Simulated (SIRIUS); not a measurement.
## InTe: equation of state with WC

Crystal: InTe.

```
Te In
1.0
     0.00000    3.08000    3.08000
     3.08000    0.00000    3.08000
     3.08000    3.08000    0.00000
Te In
1 1
Direct
  0.50000 0.50000 0.50000
  0.00000 0.00000 0.00000
```

* Program: SIRIUS 7.12.0
* Task: equation of state
* Functional: WC
* Potentials or basis: all-electron FP-LAPW
* Cutoff: 149 eV
* Basis: apw+lo standard
* k mesh: 8 × 8 × 8
* Occupations: fermi-dirac, width 0.05 eV
* Spin: no spin polarisation
* Muffin tin radii: In 2.54, Te 2.54 bohr
* Basis cutoff (gk_cutoff): 3.31 1/bohr
* Cutoff of density and potential (pw_cutoff): 20 1/bohr
* lmax of the basis: 10
* lmax of density and potential: 8
* Valence relativity: iora
* Core states: In 1s2s2p3s3p3d, Te 1s2s2p3s3p3d
* Local orbitals (radial functions): In 14, Te 14
* Smallest sphere radius times basis cutoff: 8.41

```
Equilibrium volume : 29.31 Å³/atom (rough: see the caveat)
Bulk modulus       : 48 GPa (rough)
```

Energy against volume, from the lowest point:
| volume (Å³/atom) | energy (meV/atom) |
| --- | --- |
| 27.465 | 20.70 |
| 28.049 | 8.51 |
| 28.634 | 2.33 |
| 29.218 | 0.00 |
| 29.802 | 0.53 |
| 30.387 | 5.12 |
| 30.971 | 11.90 |

All runs of the series together: 8.1 min on 1 thread of Arm Neoverse V1 (shared host).

Caveat: the fit is doubtful: noisy points or a state that changes with volume. The run has no spin-orbit coupling, so splittings on Te are missing.
